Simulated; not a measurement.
The crystal of Al₂GaN₃ (Cm), relaxed at this level, has 11.02 Å³/atom and a gap on the mesh of 3.14 eV:

```
Al Ga N
1.0
     5.78946   -1.57913   -0.00139
     5.78946    1.57913   -0.00139
    -1.91437    0.00000    7.22990
Al Ga N
4 2 6
Direct
  0.94421 0.94421 0.38933
  0.88891 0.88891 0.77667
  0.22311 0.22311 0.44443
  0.55389 0.55389 0.11337
  0.27716 0.27716 0.05774
  0.60955 0.60955 0.72156
  0.14730 0.14730 0.18525
  0.48137 0.48137 0.85285
  0.81843 0.81843 0.51497
  0.76476 0.76476 0.90124
  0.09525 0.09525 0.56371
  0.43143 0.43143 0.24368
```

Cells of 12 atoms of this composition were thrown in at random at the volumes given and pushed apart as soft spheres, like charges further apart, which can already order a small cell. Each cell was relaxed without symmetry on coarser meshes and computed once more; the crystal stands on its own mesh of 8×8×4. These are results of an electronic-structure code, DFT PBE, scalar-relativistic, plane waves, PAW, not measurements.

Settings: cutoff 420 eV, Γ-centred mesh 5×4×5 on the computed 12-atom cell, Gaussian smearing of 0.02 eV; no spin polarisation. Other cells take the settings in the table.

Task: Where do the relaxations end?

Result: One draw a row:

```csv
start V/V(crystal),E − E(crystal) (meV/atom),final V/V(crystal),gap on mesh (eV),space group at 0.1 Å,k mesh,P (GPa),largest force (eV/Å)
1.16,561,1.126,1.42,P1,5×4×5,0.0,0.04
1.16,292,0.805,2.72,C2/m,6×5×6,0.0,0.00
1.25,258,1.148,2.43,P1,5×5×4,0.0,0.04
```

An odd mesh misses points on the zone edge, so a gap read on it can be too wide.

Cost: 6 runs of about 12 core-minutes in all (earlier runs that led there not counted), on Intel Xeon Processor @ 2.70GHz (shared hosts).